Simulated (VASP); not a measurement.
# SrZrO3 (Pm-3m) in VASP: Born charges and dielectric tensor with LDA

Aim: the Born charges and dielectric tensor of SrZrO3 with LDA.

Program: VASP 6.6.1. These are calculated values, not measurements. Logs are shortened: lines on timing, memory, paths and dates and some standing lists are left out, and cuts for length are marked.

### Step 1. The structure

It takes space group Pm-3m (No. 221, cubic). The conventional cell has a = 4.099 Å, b = 4.099 Å, c = 4.099 Å, α = 90.00°, β = 90.00°, γ = 90.00°. Sr (site symmetry m-3m) is surrounded by 12 O at 2.90 Å. Around Zr (site symmetry m-3m) lie 6 O at 2.05 Å. Around O (site symmetry 4/mmm) lie 2 Zr at 2.05 Å.

Measurements of this composition are mostly on another form, of space group No. 62.

### Step 2. Born charges and dielectric tensor, LDA

Contents of INCAR:

```
SYSTEM = SrZrO3
PREC = Accurate
ENCUT = 600
EDIFF = 1E-8
ISMEAR = 0
SIGMA = 0.02
LREAL = .FALSE.
LASPH = .TRUE.
NELM = 100
ALGO = Normal
ISIF = 2
LWAVE = .FALSE.
LCHARG = .FALSE.
GGA = CA
LEPSILON = .TRUE.
IBRION = 8
NSW = 1
```

Contents of KPOINTS:

```
Automatic mesh
0
G
  6 6 6
  0 0 0
```

Contents of POSCAR:

```
SrZrO3
1.0
    4.0988500000      0.0000000000      0.0000000000
    0.0000000000      4.0988500000      0.0000000000
    0.0000000000      0.0000000000      4.0988500000
Sr Zr O
1 1 3
Direct
    0.5000000000      0.5000000000      0.5000000000
    0.0000000000      0.0000000000      0.0000000000
    0.0000000000      0.5000000000      0.0000000000
    0.0000000000      0.0000000000      0.5000000000
    0.5000000000      0.0000000000      0.0000000000
```

Potentials or basis: VASP PAW LDA potentials, release 64 (Sr_sv, Zr_sv, O).

Command:

```bash
> cat potpaw_LDA.64/Sr_sv/POTCAR potpaw_LDA.64/Zr_sv/POTCAR potpaw_LDA.64/O/POTCAR > POTCAR
> mpirun -np 1 vasp_std > vasp.out
```

OUTCAR:

```text
SYSTEM = SrZrO3
   PREC = Accurate
   ENCUT = 600
   EDIFF = 1E-8
   ISMEAR = 0
   LREAL = .FALSE.
   LASPH = .TRUE.
   NELM = 100
   ISIF = 2
   GGA = CA
   LEPSILON = .TRUE.
   IBRION = 8
   NSW = 1

 ion  position               nearest neighbor table
   1  0.500  0.500  0.500-   3 2.90   4 2.90   5 2.90   3 2.90   5 2.90   4 2.90   5 2.90   5 2.90
                             3 2.90   4 2.90   3 2.90   4 2.90   2 3.55   2 3.55   2 3.55   2 3.55
   2  0.000  0.000  0.000-   3 2.05   4 2.05   5 2.05   4 2.05   3 2.05   5 2.05   1 3.55   1 3.55
                             1 3.55   1 3.55   1 3.55   1 3.55   1 3.55   1 3.55
   3  0.000  0.500  0.000-   2 2.05   2 2.05   1 2.90   1 2.90   1 2.90   1 2.90
   4  0.000  0.000  0.500-   2 2.05   2 2.05   1 2.90   1 2.90   1 2.90   1 2.90
   5  0.500  0.000  0.000-   2 2.05   2 2.05   1 2.90   1 2.90   1 2.90   1 2.90

  LATTYP: Found a simple cubic cell.
 ALAT       =     4.0988500000

  Lattice vectors:

 A1 = (   4.0988500000,   0.0000000000,   0.0000000000)
 A2 = (   0.0000000000,   4.0988500000,   0.0000000000)
 A3 = (   0.0000000000,   0.0000000000,   4.0988500000)

Analysis of symmetry for initial positions (statically):
=====================================================================
 Subroutine PRICEL returns:
 Original cell was already a primitive cell.

 Routine SETGRP: Setting up the symmetry group for a
 simple cubic supercell.

 Subroutine GETGRP returns: Found 48 space group operations
 (whereof 48 operations were pure point group operations)
 out of a pool of 48 trial point group operations.

The static configuration has the point symmetry O_h .

Analysis of symmetry for dynamics (positions and initial velocities):
=====================================================================
 Subroutine PRICEL returns:
 Original cell was already a primitive cell.

 Routine SETGRP: Setting up the symmetry group for a
 simple cubic supercell.

 Subroutine GETGRP returns: Found 48 space group operations
 (whereof 48 operations were pure point group operations)
 out of a pool of 48 trial point group operations.

The dynamic configuration has the point symmetry O_h .

 Subroutine INISYM returns: Found 48 space group operations
 (whereof 48 operations are pure point group operations),
 and found     1 'primitive' translations

----------------------------------------------------------------------------------------

                                     Primitive cell

  volume of cell :      68.8630

  direct lattice vectors                    reciprocal lattice vectors
     4.098850000  0.000000000  0.000000000     0.243970870  0.000000000  0.000000000
     0.000000000  4.098850000  0.000000000     0.000000000  0.243970870  0.000000000
     0.000000000  0.000000000  4.098850000     0.000000000  0.000000000  0.243970870

  length of vectors
     4.098850000  4.098850000  4.098850000     0.243970870  0.243970870  0.243970870

  position of ions in fractional coordinates (direct lattice)
     0.500000000  0.500000000  0.500000000
     0.000000000  0.000000000  0.000000000
[... 758 lines left out ...]
    -0.01401  0.00000 -0.00000
     0.00000  0.04116  0.00000
    -0.00000  0.00000 -0.01401

 MACROSCOPIC STATIC DIELECTRIC TENSOR (including local field effects in DFT)
 ------------------------------------------------------
           4.635764     0.000000     0.000000
           0.000000     4.635764     0.000000
           0.000000     0.000000     4.635764
 ------------------------------------------------------

 PIEZOELECTRIC TENSOR (including local field effects)  for field in x, y, z        (e  Angst)
          XX          YY          ZZ          XY          YZ          ZX
  --------------------------------------------------------------------------------
  x     0.00000     0.00000     0.00000     0.00000     0.00000     0.00000
  y     0.00000     0.00000     0.00000     0.00000     0.00000     0.00000
  z     0.00000     0.00000     0.00000     0.00000     0.00000     0.00000

 PIEZOELECTRIC TENSOR (including local field effects)  for field in x, y, z        (C/m^2)
          XX          YY          ZZ          XY          YZ          ZX
  --------------------------------------------------------------------------------
  x     0.00000     0.00000     0.00000     0.00000     0.00000     0.00000
  y     0.00000     0.00000     0.00000     0.00000     0.00000     0.00000
  z     0.00000     0.00000     0.00000     0.00000     0.00000     0.00000

 BORN EFFECTIVE CHARGES (including local field effects) (in |e|, cummulative output)
 ---------------------------------------------------------------------------------
 ion    1
    1     2.57386     0.00000    -0.00000
    2     0.00000     2.57386    -0.00000
    3    -0.00000    -0.00000     2.57386
 ion    2
    1     6.00525    -0.00000    -0.00000
    2    -0.00000     6.00525    -0.00000
    3    -0.00000    -0.00000     6.00525
 ion    3
    1    -1.87284    -0.00000     0.00000
    2    -0.00000    -4.83345    -0.00000
    3     0.00000     0.00000    -1.87284
 ion    4
    1    -1.87284     0.00000     0.00000
    2     0.00000    -1.87284    -0.00000
    3    -0.00000    -0.00000    -4.83345
 ion    5
    1    -4.83345     0.00000    -0.00000
    2     0.00000    -1.87284    -0.00000
    3    -0.00000    -0.00000    -1.87284

 INTERNAL STRAIN TENSOR FOR ION    5 for displacements in x,y,z  (eV/Angst):
          X           Y           Z          XY          YZ          ZX
  --------------------------------------------------------------------------------
  x     0.00000     0.00000     0.00000     0.00000     0.00000     0.00000
  y     0.00000     0.00000     0.00000     0.00000     0.00000     0.00000
  z     0.00000     0.00000     0.00000     0.00000     0.00000     0.00000

 SECOND DERIVATIVES (NOT SYMMETRIZED)
 ------------------------------------
               1X          1Y          1Z          2X          2Y          2Z          3X          3Y          3Z          4X          4Y          4Z          5X          5Y          5Z
  1X    -1.337684    0.000000   -0.000000    3.119935   -0.000000    0.000000   -1.452869    0.000000    0.000000   -1.452869    0.000000   -0.000000    1.123487   -0.000000    0.000000
  1Y     0.000000   -1.337684    0.000000   -0.000000    3.119935    0.000000    0.000000    1.123487   -0.000000    0.000000   -1.452869   -0.000000    0.000000   -1.452869    0.000000
  1Z    -0.000000   -0.000000   -1.337684   -0.000000   -0.000000    3.119935    0.000000    0.000000   -1.452869    0.000000    0.000000    1.123487   -0.000000    0.000000   -1.452869
  2X     3.115564   -0.000000   -0.000000  -12.081764    0.000000    0.000000   -0.533245    0.000000   -0.000000   -0.533245   -0.000000   -0.000000   10.032691   -0.000000    0.000000
  2Y    -0.000000    3.115564   -0.000000    0.000000  -12.081764    0.000000   -0.000000   10.032691    0.000000   -0.000000   -0.533245   -0.000000   -0.000000   -0.533245   -0.000000
  2Z    -0.000000   -0.000000    3.115564    0.000000    0.000000  -12.081764   -0.000000   -0.000000   -0.533245    0.000000    0.000000   10.032691   -0.000000   -0.000000   -0.533245
  3X    -1.457043    0.000000    0.000000   -0.528931    0.000000    0.000000   -0.981400    0.000000    0.000000   -0.812263    0.000000    0.000000    3.779638    0.000000    0.000000
  3Y     0.000000    1.122468   -0.000000    0.000000   10.011090    0.000000    0.000000  -18.694391    0.000000    0.000000    3.780417   -0.000000   -0.000000    3.780417    0.000000
  3Z     0.000000    0.000000   -1.457043    0.000000    0.000000   -0.528931    0.000000    0.000000   -0.981400    0.000000    0.000000    3.779638    0.000000    0.000000   -0.812263
  4X    -1.457043    0.000000    0.000000   -0.528931    0.000000    0.000000   -0.812263    0.000000    0.000000   -0.981400    0.000000    0.000000    3.779638    0.000000    0.000000
  4Y     0.000000   -1.457043    0.000000    0.000000   -0.528931    0.000000    0.000000    3.779638    0.000000    0.000000   -0.981400    0.000000    0.000000   -0.812263    0.000000
  4Z    -0.000000   -0.000000    1.122468    0.000000    0.000000   10.011090    0.000000    0.000000    3.780417   -0.000000   -0.000000  -18.694391    0.000000    0.000000    3.780417
  5X     1.122468   -0.000000    0.000000   10.011090    0.000000    0.000000    3.780417   -0.000000    0.000000    3.780417    0.000000    0.000000  -18.694391    0.000000   -0.000000
  5Y     0.000000   -1.457043    0.000000    0.000000   -0.528931    0.000000    0.000000    3.779638    0.000000    0.000000   -0.812263    0.000000    0.000000   -0.981400    0.000000
  5Z     0.000000    0.000000   -1.457043    0.000000    0.000000   -0.528931    0.000000    0.000000   -0.812263    0.000000    0.000000    3.779638    0.000000    0.000000   -0.981400

 Eigenvectors and eigenvalues of the dynamical matrix
 ----------------------------------------------------

   1 f  =   17.975056 THz   112.940608 2PiTHz  599.583331 cm-1    74.338825 meV
             X         Y         Z           dx          dy          dz
      2.049425  2.049425  2.049425    -0.000000   -0.000000   -0.027078
      0.000000  0.000000  0.000000    -0.000000   -0.000000   -0.211005
      0.000000  2.049425  0.000000    -0.000000    0.000000   -0.186968
      0.000000  0.000000  2.049425    -0.000000   -0.000000    0.940654
      2.049425  0.000000  0.000000     0.000000   -0.000000   -0.186968
[... 105 lines left out ...]
  15 f/i=    2.739434 THz    17.212369 2PiTHz   91.377669 cm-1    11.329382 meV
             X         Y         Z           dx          dy          dz
      2.049425  2.049425  2.049425     0.617944    0.178977    0.000946
      0.000000  0.000000  0.000000    -0.110561   -0.032022   -0.000169
      0.000000  2.049425  0.000000    -0.493572   -0.058859   -0.000756
      0.000000  0.000000  2.049425    -0.493572   -0.142954   -0.000311
      2.049425  0.000000  0.000000    -0.203221   -0.142954   -0.000756

--------------------------------------------------------------------------------------------------------

 MACROSCOPIC STATIC DIELECTRIC TENSOR IONIC CONTRIBUTION
 ------------------------------------------------------
           5.675513    -0.000000     0.000000
          -0.000000     5.675513     0.000000
           0.000000     0.000000     5.675513
 ------------------------------------------------------

 ELASTIC MODULI CONTR FROM IONIC RELAXATION (kBar)
 Direction    XX          YY          ZZ          XY          YZ          ZX
 --------------------------------------------------------------------------------
 XX           0.0000      0.0000      0.0000      0.0000      0.0000      0.0000
 YY           0.0000      0.0000      0.0000      0.0000      0.0000      0.0000
 ZZ           0.0000      0.0000      0.0000      0.0000      0.0000      0.0000
 XY           0.0000      0.0000      0.0000      0.0000      0.0000      0.0000
 YZ           0.0000      0.0000      0.0000      0.0000      0.0000      0.0000
 ZX           0.0000      0.0000      0.0000      0.0000      0.0000      0.0000
 --------------------------------------------------------------------------------

 PIEZOELECTRIC TENSOR IONIC CONTR  for field in x, y, z        (C/m^2)
          XX          YY          ZZ          XY          YZ          ZX
  --------------------------------------------------------------------------------
  x     0.00000     0.00000     0.00000     0.00000     0.00000     0.00000
  y     0.00000     0.00000     0.00000     0.00000     0.00000     0.00000
  z     0.00000     0.00000     0.00000     0.00000     0.00000     0.00000
```

It took 27 min on 1 thread of Intel Xeon Platinum 8259CL at 2.50GHz (Skylake/Cascade Lake), shared host; peak memory 0.57 GiB.

What came out:

```
Band gap on the k mesh                                  : 3.29 eV, indirect (least direct gap 3.53 eV)
Electronic dielectric tensor (diagonal)                 : 4.64
Born charges (mean of the diagonal)                     : Sr +2.57; Zr +6.01; O -2.86 e
Highest phonon frequency at Γ, LO-TO splitting left out : 600 cm⁻¹
Most unstable mode                                      : 91i cm⁻¹
```

Phonon frequencies in cm⁻¹ (negative: imaginary):
```
              q point                                         frequencies
(0.000, 0.000, 0.000)  -91 -91 -91 0 0 0 54 54 54 193 193 193 600 600 600
```

Electronic dielectric tensor:
```
4.64 0.00 0.00
0.00 4.64 0.00
0.00 0.00 4.64
```

Born effective charge tensors (e):
atom 1, Sr
```
2.57 0.00 0.00
0.00 2.57 0.00
0.00 0.00 2.57
```
atom 2, Zr
```
6.01 0.00 0.00
0.00 6.01 0.00
0.00 0.00 6.01
```
atom 3, O
```
-1.87  0.00  0.00
 0.00 -4.83  0.00
 0.00  0.00 -1.87
```
atom 4, O
```
-1.87  0.00  0.00
 0.00 -1.87  0.00
 0.00  0.00 -4.83
```
atom 5, O
```
-4.83  0.00  0.00
 0.00 -1.87  0.00
 0.00  0.00 -1.87
```

Caveat: some modes are imaginary. A k mesh can miss the band edges.
